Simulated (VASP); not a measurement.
Write the native input for VASP 6.6.1 that does the following.

- Task: relaxation of shape and atoms at fixed volume
- Functional: PBE
- Potentials or basis: VASP PAW PBE potentials, release 64 (Ti_sv, S)
- Cutoff: 600 eV
- k mesh: 15 × 15 × 14
- Occupations: gaussian, width 0.1 eV
- Spin: no spin polarisation
- Dipole correction: no
- Further INCAR settings: ALGO = Fast; EDIFF = 1e-07; IBRION = 2; EDIFFG = -0.01; NSW = 50; ISIF = 4

The structure of TiS lies in POSCAR:

```
TiS
1.0
    3.3000447299      0.0000000000      0.0000000000
   -1.6500223650      2.8579225697      0.0000000000
    0.0000000000      0.0000000000      3.2515031145
Ti S
1 1
Direct
    0.6666666667      0.3333333333      0.0000000000
    0.0000000000      0.0000000000      0.5000000000
```

The cell comes from a database or a generator and needn't be the stable form of this composition.

The input as run:

INCAR

```
PREC = Accurate
ENCUT = 600
EDIFF = 1E-7
ISMEAR = 0
SIGMA = 0.1
LREAL = False
LASPH = True
NELM = 100
ALGO = Fast
ISIF = 4
LWAVE = False
LCHARG = False
GGA = PE
IBRION = 2
NSW = 50
EDIFFG = -0.01
```

KPOINTS

```
regular mesh
0
Gamma
  15 15 14
```

Potentials or basis: VASP PAW PBE potentials, release 64 (Ti_sv, S).

Command:

```sh
$ cat potpaw_PBE.64/Ti_sv/POTCAR potpaw_PBE.64/S/POTCAR > POTCAR
$ mpirun -np 1 vasp_std > vasp.out
```

Results of the run:

* Energy gained by relaxing: 0.1 meV/atom
* Ionic steps: 2
* Pressure after relaxing: -3.8 GPa
* Band gap on the k mesh: none (metal or under the smearing width)

Wall time 6 min on 1 thread of Intel(R) Xeon(R) Platinum 8488C (Sapphire Rapids), on a shared host, peak memory 0.25 GiB.
